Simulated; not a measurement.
CsH (started from an entry of an open crystallographic database) with hydrogen sites as listed, relaxed with r2SCAN: 4 runs in a plane-wave code, each a construction of maximally localised Wannier functions. Space group Fm-3m (No. 225), cubic; a = 6.378 Å in the conventional setting, 32.44 Å³ an atom. Cs has 6 H at 3.19 Å; H has 6 Cs at 3.19 Å. Spin-unpolarised throughout; all numbers are computed.

```yaml
crystal:
  lattice:
    - [0.00000, 3.18920, 3.18920]
    - [3.18920, 0.00000, 3.18920]
    - [3.18920, 3.18920, 0.00000]
  atoms:
    - { symbol: Cs, position: [0.00000, 0.00000, 0.00000] }
    - { symbol: H, position: [0.50000, 0.50000, 0.50000] }
```

Windows count from the top of the filled bands; a dash means that no such window was set (without an outer window there is no disentanglement). Rows marked drawn have settings drawn at random (some not listed).

```
functional  SCF mesh  trial orbitals  functions   mesh  window (eV)  frozen (eV)  settings  Ω total (Å²)  Ω invariant (Å²)  largest spread (Å²)  least projectability  interpolation miss of the model's filled bands (eV, to the nearest computed level)
       PBE     6×6×6             H s          1  4×4×4            –            –     drawn          2.30              2.30                 2.30                  0.92                                                                               0.020
       PBE     6×6×6             H s          1  6×6×6            –            –    chosen          2.47              2.47                 2.47                  0.92                                                                               0.004
    r2SCAN     6×6×6             H s          1  4×4×4            –            –    chosen          2.20              2.20                 2.20                  0.93                                                                               0.015
     HSE06     4×4×4             H s          1  4×4×4            –            –    chosen          2.22              2.22                 2.22                  0.93                                                                                   –
```

Spin-orbit coupling is left out.

Run times: 4 timed runs behind this (inputs of 2 atoms) took 0.76 to 16 s of wall time each, on 4 threads of Arm Neoverse V2. Launch command: `dft run input.yaml --threads 4 --pin off --max-ram 3686MiB --backend cpu --events-out ev --progress --plain --runs-dir out`. The hosts were shared, so the times are rough. The program was a development build.
